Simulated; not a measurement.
# Sensitivity of the gradients in SiP₂O₇ to the input

Cell: an entry of the Crystallography Open Database (COD), ions relaxed with PBE at fixed cell.

Space group P6_3/m (No. 176); a = 4.7158, c = 11.9170 Å, γ = 120.00°.

| site | Wyckoff | site symmetry | x | y | z |
| --- | --- | --- | --- | --- | --- |
| Si | 2b | -3.. | 0.0000 | 0.0000 | 0.0000 |
| P | 4f | 3.. | 0.6667 | 0.3333 | 0.3808 |
| O7 | 12i | 1 | 0.9450 | 0.2735 | 0.0868 |
| O13 | 2d | -6.. | 0.6667 | 0.3333 | 0.2500 |

One atom of each set is listed.

Reference run. Method: Kohn–Sham DFT, PBE, plane waves and PAW (field gradients read without the response of the frozen cores, which leaves them typically 4 to 6 % off), scalar-relativistic, 420 eV cutoff, Γ-centred 6×6×2 k-points, Fermi–Dirac smearing 0.02 eV.

(1) The input is changed as follows: `scf.mixing.preconditioner`: not typed → none. What happens to V_zz (10²¹ V/m²) and η?

## Answers

(1) 

| site | V_zz reference | η reference | V_zz changed | η changed |
| --- | --- | --- | --- | --- |
| Si | 0.23 | 0.00 | 0.23 | 0.00 |
| P | 4.14 | 0.00 | 4.14 | 0.00 |
| O7 | 12.47 | 0.30 | 12.47 | 0.30 |
| O13 | 16.41 | 0.00 | 16.41 | 0.00 |

All printed values agree. Mixing, solver and start steer the path to self-consistency, not the state that is reached here. New warnings: structure snapped to symmetry.

On the reference run: At this cell the PBE pressure is 5 GPa (principal stresses up to 8 GPa in size), so with PBE the cell would grow if it were relaxed. The database positions were far from equilibrium, so the relaxed structure may not be the compound's real one.

Run times: of two timed runs behind this (inputs of 20 atoms), the shorter needed 18 s of wall time and the longer 1.9 min, on one thread of Intel Xeon Platinum 8488C (Sapphire Rapids). Launch command: `dft run input.yaml --threads 1 --pin off --max-ram 3072MiB --backend cpu --events-out ev --progress --plain --runs-dir out`. The hosts were shared, and the program was a development build.
